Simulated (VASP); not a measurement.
# TaS2: core levels with PBE

Crystal: TaS2.

```
Ta S
1.0
     1.66881    0.96349    6.32841
    -1.66881    0.96349    6.32841
     0.00000   -1.92698    6.32841
Ta S
1 2
Direct
  0.16675 0.16675 0.16675
  0.41845 0.41845 0.41845
  0.58181 0.58181 0.58181
```

Measurements of this composition are mostly on another form, of space group No. 194.

```
Program                : VASP 6.6.1
Task                   : core levels
Functional             : PBE
Potentials or basis    : VASP PAW PBE potentials, release 64 (Ta_pv, S)
Cutoff                 : 520 eV
k mesh                 : 9 × 9 × 9
Occupations            : gaussian, width 0.02 eV
Spin                   : no spin polarisation
Further INCAR settings : ALGO = Normal; EDIFF = 1e-06
```

```
Pressure               : 1.3 GPa
Largest force          : 0.199 eV/Å
Band gap on the k mesh : none (metal or under the smearing width)
```

Forces in eV/Å, atoms in the order of the input:
```
Ta   0.000  0.000  0.002
S    0.000  0.000 -0.199
S    0.000  0.000  0.198
```

Stress tensor (GPa, compression positive):
```
0.70 0.00 0.00
0.00 0.70 0.00
0.00 0.00 2.60
```

Levels at points of the mesh, in eV from the Fermi level:
| k point | band 8 | band 9 | band 10 | band 11 | band 12 | band 13 | band 14 | band 15 |
| --- | --- | --- | --- | --- | --- | --- | --- | --- |
| (0.00, 0.00, 0.00) | -2.44 | -1.33 | -1.33 | -0.47 | 0.80 | 3.26 | 3.26 | 3.47 |

Core levels (eV, on the scale of the bands):
```tsv
atom	levels
1 Ta	1s -67334.1, 2s -11559.8, 2p -10127.0, 3s -2641.4, 3p -2215.4, 3d -1719.1, 4s -531.4, 4p -391.7, 4d -213.1, 4f -15.7, 5s -63.9
2 S	1s -2394.8, 2s -200.9, 2p -145.7
3 S	1s -2394.8, 2s -200.9, 2p -145.7
```

It took 2.4 min on 1 thread of Intel(R) Xeon(R) Platinum 8488C (Sapphire Rapids) (shared host), peak memory 0.37 GiB.

The run has no spin-orbit coupling, so splittings on Ta are missing.
